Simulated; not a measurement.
Method: DFT PBE, scalar-relativistic, plane waves, PAW, and for the lanthanide a 4f-in-core norm-conserving potential. All cells share a 690 eV cutoff and Γ-centred k meshes spaced about 0.3 Å⁻¹ or finer (0.25 for metals, 2π included). No spin polarisation.

This relaxed TbAs cell comes from a structure search over trial cells.

```cif
data_structure
_symmetry_space_group_name_H-M 'Fm-3m'
_symmetry_Int_Tables_number 225
_cell_length_a 5.8438
_cell_length_b 5.8438
_cell_length_c 5.8438
_cell_angle_alpha 90.000
_cell_angle_beta 90.000
_cell_angle_gamma 90.000
_cell_volume 199.57
loop_
_atom_site_label
_atom_site_type_symbol
_atom_site_symmetry_multiplicity
_atom_site_Wyckoff_symbol
_atom_site_fract_x
_atom_site_fract_y
_atom_site_fract_z
_atom_site_occupancy
Tb1 Tb 4 a 0.00000 0.00000 0.00000 1
As1 As 4 b 0.50000 0.00000 0.00000 1
```

Question: Is this structure dynamically stable?

Answer: As far as tested, yes. The phonons at Γ show no imaginary mode. (Phonon run: 16×16×16 k mesh, Gaussian smearing of 0.10 eV.) After random moves of the atoms it relaxes back. Other q points weren't tested. The optical modes at Γ lie at 159 cm⁻¹. The cell is of the rock salt type. Around Tb lie 6 As at 2.92 Å; As has 6 Tb at 2.92 Å. It has the structure into which a cell as deposited in COD relaxes.

Phonons of metals hang on the k mesh and the smearing.

The lanthanide is trivalent by construction, without f bands, f moments or other valences.

Wall time of the runs, where recorded: PBE cell relaxation (3 runs, 2 atoms), 44 to 47 s each on one thread; PBE phonon run, 56 s on 3 threads. They ran on Arm Neoverse V1. Launch command of the longest: `dft run input.yaml --threads 3 --pin off --max-ram 8448MiB --backend cpu --events-out ev --progress --plain --runs-dir out`. The times give a sense of scale, and aren't a controlled comparison. The hosts were shared, and the program was a development build.
